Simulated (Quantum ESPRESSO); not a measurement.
Runs of Quantum ESPRESSO 7.5 on InTe. Symmetry: Fm-3m, No. 225, cubic system. The conventional cell has a = 6.160 Å, b = 6.160 Å, c = 6.160 Å, α = 90.00°, β = 90.00°, γ = 90.00°. Te (site symmetry m-3m) is surrounded by 6 In at 3.08 Å. In (site symmetry m-3m) has 6 Te at 3.08 Å as nearest neighbours. 

```csv
level,k mesh,symmetry,SCF threshold,form of the LDA correlation,gap on the mesh (eV),pressure (GPa)
SCAN,6 × 6 × 6,off,1e-08 Ry,-,none,(a)
RPBE,8 × 8 × 8,-,4e-10 Ry,-,none,(b)
WC,8 × 8 × 8,-,4e-10 Ry,-,none,0.3
AM05,8 × 8 × 8,-,4e-10 Ry,-,none,0.5
M06L,6 × 6 × 6,off,1e-08 Ry,-,none,4.7
PBEsol,8 × 8 × 8,-,4e-10 Ry,-,none,0.2
r2SCAN,6 × 6 × 6,off,1e-08 Ry,-,none,0.5
LDA,8 × 8 × 8,-,4e-10 Ry,PZ81,none,-1.5
```

Alike in all rows: task band structure; potentials or basis SG15 PBE 1.2; no spin polarisation; cell as given; cutoff (eV) 952; smearing fermi-dirac 0.05 eV.

Question: Fill in the values left out.

Answer: (a) -0.2; (b) 4.9.

Caveats: the potentials were made for another functional, which shifts forces and pressure; spin-orbit coupling is left out, which moves the levels of the heavy elements; some levels on the path didn't converge (some runs).

A k mesh can miss the band edges, and the runs leave out spin-orbit coupling on In, Te.

A gap of «none» marks a metal or a gap under the smearing width.

Runs at the PBE level aren't shown here.

Run times: 8 timed runs behind this (inputs of 2 atoms) needed 82 s to 12 min of wall time each (median 84 s), on one thread of AMD EPYC 7B13 (Zen 3). Among them: PBEsol band structure, 82 s; RPBE band structure, 83 s; AM05 band structure, 84 s; LDA band structure, 84 s; SCAN band structure, 9.7 min; M06L band structure, 12 min. The times give a sense of scale, and aren't a controlled comparison. The hosts were shared, so the times are rough.
